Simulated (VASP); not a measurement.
# HBr (P1) in VASP: notebook

The runs below take HBr through single point, with PBE+D3(BJ).

Everything below comes from runs of VASP 6.6.1. Logs are shortened: lines on timing, memory, paths and dates and some standing lists are left out, and cuts for length are marked.

### Step 1. The cell of the first run

The typed cell holds 4 atoms: a = 4.094 Å, b = 4.094 Å, c = 5.614 Å, α = 90.00°, β = 90.00°, γ = 83.27°.

### Step 2. Single point, PBE+D3(BJ) (all H atoms moved -0.050 Å, as atom 1 along Cartesian [1 1 1])

The input, INCAR:

```
ALGO = Normal
EDIFF = 1E-7
ENCUT = 520
GGA = PE
ISIF = 2
ISMEAR = 0
IVDW = 12
LASPH = T
LCHARG = F
LREAL = F
LWAVE = F
NBANDS = 16
NELM = 100
PREC = Accurate
SIGMA = 0.05
```

The input, KPOINTS:

```
k-points
0
Gamma
  6 6 4
```

The input, POSCAR:

```
HBr
1.0
    3.0600000000     -2.7200000000      0.0000000000
    3.0600000000      2.7200000000      0.0000000000
    0.0000000000      0.0000000000      5.6140000000
H Br
2 2
Direct
    0.9255896142      0.0649765578      0.8158579420
    0.0755896142      0.9149765578      0.3158579420
    0.7500000000      0.2500000000      0.0000000000
    0.2500000000      0.7500000000      0.5000000000
```

Potentials or basis: VASP PAW PBE potentials, release 64 (H, Br).

Command:

```sh
$ cat potpaw_PBE.64/H/POTCAR potpaw_PBE.64/Br/POTCAR > POTCAR
$ mpirun -np 1 vasp_std > vasp.out
```

OUTCAR:

```text
EDIFF = 1E-7
   ENCUT = 520
   GGA = PE
   ISIF = 2
   ISMEAR = 0
   IVDW = 12
   LASPH = T
   LREAL = F
   NELM = 100
   PREC = Accurate
 IVDW          = 12

 ion  position               nearest neighbor table
   1  0.926  0.065  0.816-   3 1.43
   2  0.076  0.915  0.316-   4 1.39
   3  0.750  0.250  0.000-   1 1.43
   4  0.250  0.750  0.500-   2 1.39

  LATTYP: Found a base centered orthorhombic cell.
 ALAT       =     5.4400000000
 B/A-ratio  =     1.1250000000
 C/A-ratio  =     1.0319852941

  Lattice vectors:

 A1 = (  -3.0600000000,  -2.7200000000,   0.0000000000)
 A2 = (   3.0600000000,  -2.7200000000,   0.0000000000)
 A3 = (   0.0000000000,   0.0000000000,   5.6140000000)

Analysis of symmetry for initial positions (statically):
=====================================================================
 Subroutine PRICEL returns:
 Original cell was already a primitive cell.

 Routine SETGRP: Setting up the symmetry group for a
 base centered orthorhombic supercell.

 Subroutine GETGRP returns: Found  1 space group operations
 (whereof  1 operations were pure point group operations)
 out of a pool of  8 trial point group operations.

The static configuration has the point symmetry C_1 .

Analysis of symmetry for dynamics (positions and initial velocities):
=====================================================================
 Subroutine PRICEL returns:
 Original cell was already a primitive cell.

 Routine SETGRP: Setting up the symmetry group for a
 base centered orthorhombic supercell.

 Subroutine GETGRP returns: Found  1 space group operations
 (whereof  1 operations were pure point group operations)
 out of a pool of  8 trial point group operations.

The dynamic configuration has the point symmetry C_1 .

 Subroutine INISYM returns: Found  1 space group operations
 (whereof  1 operations are pure point group operations),
 and found     1 'primitive' translations

----------------------------------------------------------------------------------------

                                     Primitive cell

  volume of cell :      93.4529

  direct lattice vectors                    reciprocal lattice vectors
     3.060000000 -2.720000000  0.000000000     0.163398693 -0.183823529  0.000000000
     3.060000000  2.720000000  0.000000000     0.163398693  0.183823529  0.000000000
     0.000000000  0.000000000  5.614000000     0.000000000  0.000000000  0.178126113

  length of vectors
     4.094142157  4.094142157  5.614000000     0.245947602  0.245947602  0.178126113

  position of ions in fractional coordinates (direct lattice)
     0.925589614  0.064976558  0.815857942
     0.075589614  0.914976558  0.315857942
     0.750000000  0.250000000  0.000000000
     0.250000000  0.750000000  0.500000000

  ion indices of the primitive-cell ions
   primitive index   ion index
                 1           1
                 2           2
                 3           3
                 4           4

----------------------------------------------------------------------------------------

 KPOINTS: k-points

Automatic generation of k-mesh.
 Grid dimensions read from file:
 generate k-points for:    6    6    4

 Generating k-lattice:

  Cartesian coordinates                     Fractional coordinates (reciprocal lattice)
     0.027233115 -0.030637255  0.000000000     0.166666667 -0.000000000  0.000000000
     0.027233115  0.030637255  0.000000000    -0.000000000  0.166666667  0.000000000
     0.000000000  0.000000000  0.044531528     0.000000000  0.000000000  0.250000000

  Length of vectors
     0.040991267  0.040991267  0.044531528

  Shift w.r.t. Gamma in fractional coordinates (k-lattice)
     0.000000000  0.000000000  0.000000000

 Subroutine IBZKPT returns following result:
 ===========================================

 Found     76 irreducible k-points:

 Following reciprocal coordinates:
            Coordinates               Weight
  0.000000  0.000000  0.000000      1.000000
  0.166667 -0.000000  0.000000      2.000000
  0.000000 -0.166667  0.000000      2.000000
[... 45 lines left out ...]
 Fermi energy:        -1.7336407954

 k-point     1 :       0.0000    0.0000    0.0000
  band No.  band energies     occupation
      1     -16.2602      2.00000
      2     -15.6829      2.00000
      3      -6.8731      2.00000
      4      -6.0360      2.00000
      5      -2.6063      2.00000
      6      -2.4956      2.00000
[... 8 lines left out ...]
     15       9.7795      0.00000
     16      10.3558      0.00000

 k-point     2 :       0.1667   -0.0000    0.0000
  band No.  band energies     occupation
      1     -16.2135      2.00000
      2     -15.6921      2.00000
      3      -6.8293      2.00000
      4      -6.0769      2.00000
      5      -2.8188      2.00000
      6      -2.6905      2.00000
[... 8 lines left out ...]
     15       9.7131      0.00000
     16       9.8427      0.00000

 k-point     3 :       0.0000   -0.1667    0.0000
  band No.  band energies     occupation
      1     -16.2137      2.00000
      2     -15.6919      2.00000
      3      -6.8287      2.00000
      4      -6.0776      2.00000
      5      -2.8142      2.00000
      6      -2.6980      2.00000
[... 8 lines left out ...]
     15       9.7116      0.00000
     16       9.8435      0.00000

 k-point     4 :       0.3333   -0.0000    0.0000
  band No.  band energies     occupation
      1     -16.1044      2.00000
      2     -15.7254      2.00000
      3      -6.7470      2.00000
      4      -6.1564      2.00000
      5      -3.2670      2.00000
      6      -3.0818      2.00000
[... 8 lines left out ...]
     15       9.0315      0.00000
     16       9.4512      0.00000
[... 324 lines left out ...]
 k-point    22 :       0.1667   -0.0000    0.2500
  band No.  band energies     occupation
      1     -16.1497      2.00000
      2     -15.7645      2.00000
      3      -6.7091      2.00000
      4      -6.1775      2.00000
      5      -2.9391      2.00000
      6      -2.7171      2.00000
[... 8 lines left out ...]
     15       9.1709      0.00000
     16       9.9178      0.00000

 k-point    23 :      -0.1667    0.0000    0.2500
  band No.  band energies     occupation
      1     -16.1496      2.00000
      2     -15.7646      2.00000
      3      -6.7324      2.00000
      4      -6.1426      2.00000
      5      -2.9873      2.00000
      6      -2.6832      2.00000
[... 8 lines left out ...]
     15       9.1620      0.00000
     16       9.8918      0.00000

 k-point    24 :       0.0000   -0.1667   -0.2500
  band No.  band energies     occupation
      1     -16.1494      2.00000
      2     -15.7649      2.00000
      3      -6.7238      2.00000
      4      -6.1519      2.00000
      5      -2.9820      2.00000
      6      -2.7171      2.00000
[... 8 lines left out ...]
     15       9.1718      0.00000
     16       9.9082      0.00000

 [... further k-points ...]

------------------------ aborting loop because EDIFF is reached ----------------------------------------

 Edisp (eV)   -0.42511

 E8    (eV) :    -0.1540

  FORCE on cell =-STRESS in cart. coord.  units (eV):
  Direction    XX          YY          ZZ          XY          YZ          ZX
  --------------------------------------------------------------------------------------
  -------------------------------------------------------------------------------------
  Total       0.04751     1.33315     1.56763    -0.02027    -0.71061     0.04496
  in kB       0.81455    22.85587    26.87578    -0.34758   -12.18284     0.77078
  external pressure =       16.85 kB  Pullay stress =        0.00 kB

 VOLUME and BASIS-vectors are now :
 -----------------------------------------------------------------------------
  energy-cutoff  :      520.00
  volume of cell :       93.45
      direct lattice vectors                 reciprocal lattice vectors
     3.060000000 -2.720000000  0.000000000     0.163398693 -0.183823529  0.000000000
     3.060000000  2.720000000  0.000000000     0.163398693  0.183823529  0.000000000
     0.000000000  0.000000000  5.614000000     0.000000000  0.000000000  0.178126113

 POSITION                                       TOTAL-FORCE (eV/Angst)
 -----------------------------------------------------------------------------------
      3.03113     -2.34087      4.58023        -0.000436     -0.456391     -0.482597
      3.03113      2.28313      1.77323        -0.022733      1.136838     -1.221275
      3.06000     -1.36000      0.00000         0.000720      0.437508      0.463678
      3.06000      1.36000      2.80700         0.022449     -1.117955      1.240195
 -----------------------------------------------------------------------------------
    total drift:                               -0.000105     -0.000083     -0.000025

  FREE ENERGIE OF THE ION-ELECTRON SYSTEM (eV)
  ---------------------------------------------------
  free  energy   TOTEN  =       -11.3673122861 eV

  energy  without entropy=      -11.3673122861  energy(sigma->0) =      -11.36731229
```

It took 37 s on 1 thread of Intel Xeon 6975P-C (Granite Rapids), shared host; peak memory 0.26 GiB.

Results:

```yaml
Free_energy: -11.3673 eV
Pressure: 1.7 GPa
Largest_force: 1.670 eV/Å
Band_gap_on_the_k_mesh: 4.68 eV, direct
Dispersion_energy_per_atom: -0.106 eV
```

Forces on the atoms (eV/Å):
```
H    0.000 -0.456 -0.483
H   -0.023  1.137 -1.221
Br   0.001  0.438  0.464
Br   0.022 -1.118  1.240
```

Levels at points of the mesh, in eV from the valence-band top:
```
           k point  band 4  band 5  band 6  band 7  band 8  band 9  band 10  band 11  band 12  band 13
(0.00, 0.00, 0.00)   -4.05   -0.62   -0.51   -0.46    0.00    4.68     6.11     6.97     8.16     9.58
(0.50, 0.00, 0.00)   -4.21   -1.49   -1.29   -0.49   -0.42    6.63     6.89     8.69     8.74     9.13
(0.00, 0.50, 0.00)   -4.22   -1.49   -1.28   -0.51   -0.40    6.62     6.90     8.69     8.74     9.13
(0.50, 0.50, 0.00)   -4.48   -1.90   -1.07   -0.78   -0.63    5.20     5.45     6.86     7.95    11.87
(0.00, 0.00, 0.50)   -4.30   -0.91   -0.86   -0.29   -0.24    6.71     6.95     7.80     7.82     9.25
(0.50, 0.00, 0.50)   -4.58   -1.12   -1.08   -0.34   -0.29    5.61     5.81     8.50     8.63    10.65
(0.00, 0.50, 0.50)   -4.58   -1.16   -1.05   -0.34   -0.28    5.59     5.84     8.52     8.61    10.65
(0.50, 0.50, 0.50)   -4.45   -1.36   -1.31   -1.20   -1.12    6.37     6.63     8.51     8.55     9.73
```

Caveat: forces of over 1 eV/Å show positions far from the minimum, so gaps and moduli don't describe the material at rest.

### Step 3. Single point, PBE+D3(BJ) (all H atoms moved +0.100 Å, as atom 1 along Cartesian [1 1 1])

The input, INCAR:

```
SYSTEM = HBr
PREC = Accurate
ENCUT = 520
EDIFF = 1E-6
ISMEAR = 0
SIGMA = 0.05
LREAL = .FALSE.
LASPH = .TRUE.
NELM = 100
ALGO = Normal
ISIF = 2
LWAVE = .FALSE.
LCHARG = .FALSE.
GGA = PE
IVDW = 12
NBANDS = 16
```

The input, KPOINTS:

```
regular mesh
0
G
  6 6 4
  0 0 0
```

Changes to POSCAR since step 2:

```diff
@@ -8,4 +8,4 @@
 Direct
-    0.9255896142      0.0649765578      0.8158579420
-    0.0755896142      0.9149765578      0.3158579420
+    0.9238207715      0.0950468843      0.8312841159
+    0.0738207715      0.9450468843      0.3312841159
     0.7500000000      0.2500000000      0.0000000000
```

Potentials or basis: VASP PAW PBE potentials, release 64 (H, Br).

Command:

```sh
$ cat potpaw_PBE.64/H/POTCAR potpaw_PBE.64/Br/POTCAR > POTCAR
$ mpirun -np 1 vasp_std > vasp.out
```

It took 35 s on 1 thread of Intel Xeon 6975P-C (Granite Rapids), shared host; peak memory 0.25 GiB.

The run converged. Its results:

| Item | Value |
| --- | --- |
| Free energy | -11.0734 eV |
| Pressure | 4.7 GPa |
| Largest force | 4.591 eV/Å |
| Band gap on the k mesh | 4.87 eV, direct |
| Dispersion energy per atom | -0.106 eV |

Forces on the atoms (eV/Å):
```
H    0.181 -3.143 -3.285
H    0.045  1.174 -1.146
Br  -0.180  3.176  3.310
Br  -0.046 -1.207  1.121
```

Stress tensor (GPa, compression positive):
```
 0.08 -0.20 -0.42
-0.20  6.81  3.20
-0.42  3.20  7.11
```

Levels at points of the mesh, in eV from the valence-band top:
```tsv
k point	band 6	band 7	band 8	band 9	band 10	band 11
(0.00, 0.00, 0.00)	-0.51	-0.42	0.00	4.87	6.62	6.96
(0.50, 0.00, 0.00)	-1.25	-0.49	-0.43	6.94	7.41	8.57
(0.00, 0.50, 0.00)	-1.23	-0.54	-0.39	6.94	7.45	8.58
(0.50, 0.50, 0.00)	-1.03	-0.78	-0.63	5.42	5.87	6.94
(0.00, 0.00, 0.50)	-0.84	-0.31	-0.22	6.79	7.23	8.06
(0.50, 0.00, 0.50)	-1.09	-0.35	-0.27	5.85	6.26	8.52
(0.00, 0.50, 0.50)	-1.02	-0.36	-0.25	5.82	6.32	8.57
(0.50, 0.50, 0.50)	-1.30	-1.18	-1.04	6.55	7.09	8.60
```

Caveat: forces of over 1 eV/Å show positions far from the minimum, so gaps and moduli don't describe the material at rest.

### Step 4. Single point, PBE+D3(BJ) (all H atoms moved +0.075 Å, as atom 1 along Cartesian [1 1 1])

The input, INCAR:

```
  PREC = Accurate
  ENCUT = 520
  EDIFF = 1E-6
  ISMEAR = 0
  SIGMA = 0.05
  LREAL = False
  LASPH = True
  NELM = 100
  ALGO = Fast
  ISIF = 2
  LWAVE = False
  LCHARG = False
  GGA = PE
  IVDW = 12
  NBANDS = 16
```

The input, KPOINTS:

```
regular mesh
0
Gamma
  6 6 4
```

Changes to POSCAR since step 3:

```diff
@@ -8,4 +8,4 @@
 Direct
-    0.9238207715      0.0950468843      0.8312841159
-    0.0738207715      0.9450468843      0.3312841159
+    0.9241155786      0.0900351633      0.8287130870
+    0.0741155786      0.9400351633      0.3287130870
     0.7500000000      0.2500000000      0.0000000000
```

Command:

```sh
$ cat potpaw_PBE.64/H/POTCAR potpaw_PBE.64/Br/POTCAR > POTCAR
$ mpirun -np 1 vasp_std > vasp.out
```

It took 34 s on 1 thread of Intel Xeon 6975P-C (Granite Rapids), shared host; peak memory 0.25 GiB.

The run converged. Its results:

```yaml
Free_energy: -11.1549 eV
Pressure: 4.1 GPa
Largest_force: 3.771 eV/Å
Band_gap_on_the_k_mesh: 4.86 eV, direct
Dispersion_energy_per_atom: -0.106 eV
```

Forces in eV/Å, atoms in the order of the input:
```
H    0.106 -2.585 -2.698
H    0.035  1.191 -1.182
Br  -0.106  2.612  2.719
Br  -0.035 -1.217  1.161
```

Stress tensor (GPa, compression positive):
```
 0.07 -0.11 -0.28
-0.11  5.99  2.30
-0.28  2.30  6.28
```

Levels at points of the mesh, in eV from the valence-band top:
| k point | band 4 | band 5 | band 6 | band 7 | band 8 | band 9 | band 10 | band 11 | band 12 | band 13 |
| --- | --- | --- | --- | --- | --- | --- | --- | --- | --- | --- |
| (0.00, 0.00, 0.00) | -4.20 | -0.71 | -0.51 | -0.42 | 0.00 | 4.86 | 6.53 | 6.96 | 8.18 | 9.81 |
| (0.50, 0.00, 0.00) | -4.31 | -1.45 | -1.25 | -0.49 | -0.43 | 6.94 | 7.30 | 8.59 | 8.78 | 9.17 |
| (0.00, 0.50, 0.00) | -4.32 | -1.46 | -1.25 | -0.52 | -0.40 | 6.93 | 7.33 | 8.60 | 8.79 | 9.17 |
| (0.50, 0.50, 0.00) | -4.57 | -1.89 | -1.03 | -0.78 | -0.63 | 5.43 | 5.78 | 6.93 | 8.02 | 11.96 |
| (0.00, 0.00, 0.50) | -4.37 | -0.91 | -0.85 | -0.30 | -0.23 | 6.83 | 7.17 | 8.02 | 8.11 | 9.26 |
| (0.50, 0.00, 0.50) | -4.64 | -1.16 | -1.10 | -0.34 | -0.28 | 5.85 | 6.16 | 8.54 | 8.76 | 10.67 |
| (0.00, 0.50, 0.50) | -4.64 | -1.21 | -1.04 | -0.35 | -0.26 | 5.82 | 6.20 | 8.58 | 8.72 | 10.67 |
| (0.50, 0.50, 0.50) | -4.54 | -1.36 | -1.30 | -1.17 | -1.06 | 6.57 | 6.98 | 8.59 | 8.65 | 9.78 |

Caveat: forces of over 1 eV/Å show positions far from the minimum, so gaps and moduli don't describe the material at rest.

### Step 5. Single point, PBE+D3(BJ) (all H atoms moved +0.087 Å, as atom 1 along Cartesian [1 1 1])

The input, INCAR:

```
PREC = Accurate
ENCUT = 520
EDIFF = 1E-6
ISMEAR = 0
SIGMA = 0.05
LREAL = F
LASPH = T
NELM = 100
ALGO = Normal
ISIF = 2
LWAVE = F
LCHARG = F
GGA = PE
IVDW = 12
NBANDS = 16
```

The input, KPOINTS:

```
Automatic mesh
0
Gamma
  6 6 4
```

Changes to POSCAR since step 4:

```diff
@@ -8,4 +8,4 @@
 Direct
-    0.9241155786      0.0900351633      0.8287130870
-    0.0741155786      0.9400351633      0.3287130870
+    0.9239681751      0.0925410238      0.8299986015
+    0.0739681751      0.9425410238      0.3299986015
     0.7500000000      0.2500000000      0.0000000000
```

Command:

```sh
$ cat potpaw_PBE.64/H/POTCAR potpaw_PBE.64/Br/POTCAR > POTCAR
$ mpirun -np 1 vasp_std > vasp.out
```

It took 35 s on 1 thread of Intel Xeon 6975P-C (Granite Rapids), shared host; peak memory 0.25 GiB.

It converged, with:

```
Free energy                : -11.1161 eV
Pressure                   : 4.4 GPa
Largest force              : 4.173 eV/Å
Band gap on the k mesh     : 4.87 eV, direct
Dispersion energy per atom : -0.106 eV
```

Forces in eV/Å, atoms in the order of the input:
```
H    0.141 -2.858 -2.985
H    0.040  1.184 -1.165
Br  -0.140  2.888  3.008
Br  -0.041 -1.214  1.143
```

Stress tensor (GPa, compression positive):
```
 0.07 -0.15 -0.35
-0.15  6.40  2.74
-0.35  2.74  6.69
```

Levels at points of the mesh, in eV from the valence-band top:
```csv
k point,band 4,band 5,band 6,band 7,band 8,band 9,band 10,band 11,band 12,band 13
"(0.00, 0.00, 0.00)",-4.21,-0.72,-0.51,-0.42,0.00,4.87,6.57,6.96,8.18,9.84
"(0.50, 0.00, 0.00)",-4.31,-1.45,-1.25,-0.49,-0.43,6.94,7.36,8.58,8.79,9.18
"(0.00, 0.50, 0.00)",-4.33,-1.46,-1.24,-0.53,-0.39,6.93,7.39,8.59,8.79,9.17
"(0.50, 0.50, 0.00)",-4.57,-1.89,-1.03,-0.78,-0.63,5.43,5.83,6.93,8.02,11.95
"(0.00, 0.00, 0.50)",-4.36,-0.92,-0.85,-0.31,-0.22,6.81,7.20,8.04,8.16,9.26
"(0.50, 0.00, 0.50)",-4.63,-1.16,-1.10,-0.34,-0.27,5.85,6.21,8.53,8.79,10.66
"(0.00, 0.50, 0.50)",-4.63,-1.23,-1.03,-0.35,-0.26,5.82,6.26,8.57,8.74,10.66
"(0.50, 0.50, 0.50)",-4.54,-1.36,-1.30,-1.18,-1.05,6.56,7.04,8.59,8.67,9.78
```

Caveat: forces of over 1 eV/Å show positions far from the minimum, so gaps and moduli don't describe the material at rest.

### Step 6. Overview

| cell | gap on the mesh (eV) | pressure (GPa) | largest force (eV/Å) |
| --- | --- | --- | --- |
| all H atoms moved -0.050 Å, as atom 1 along Cartesian [1 1 1] | 4.68 | 1.7 | 1.67 |
| all H atoms moved +0.100 Å, as atom 1 along Cartesian [1 1 1] | 4.87 | 4.7 | 4.59 |
| all H atoms moved +0.075 Å, as atom 1 along Cartesian [1 1 1] | 4.86 | 4.1 | 3.77 |
| all H atoms moved +0.087 Å, as atom 1 along Cartesian [1 1 1] | 4.87 | 4.4 | 4.17 |

Alike in all rows: task single point; level PBE+D3(BJ); potentials or basis VASP PAW PBE potentials, release 64 (H, Br); no spin polarisation; k mesh 6 × 6 × 4; cutoff (eV) 520; smearing gaussian 0.05 eV.

Caveats: forces of over 1 eV/Å show positions far from the minimum, so gaps and moduli don't describe the material at rest.

Absolute energies hang on the potentials; compare differences alone.
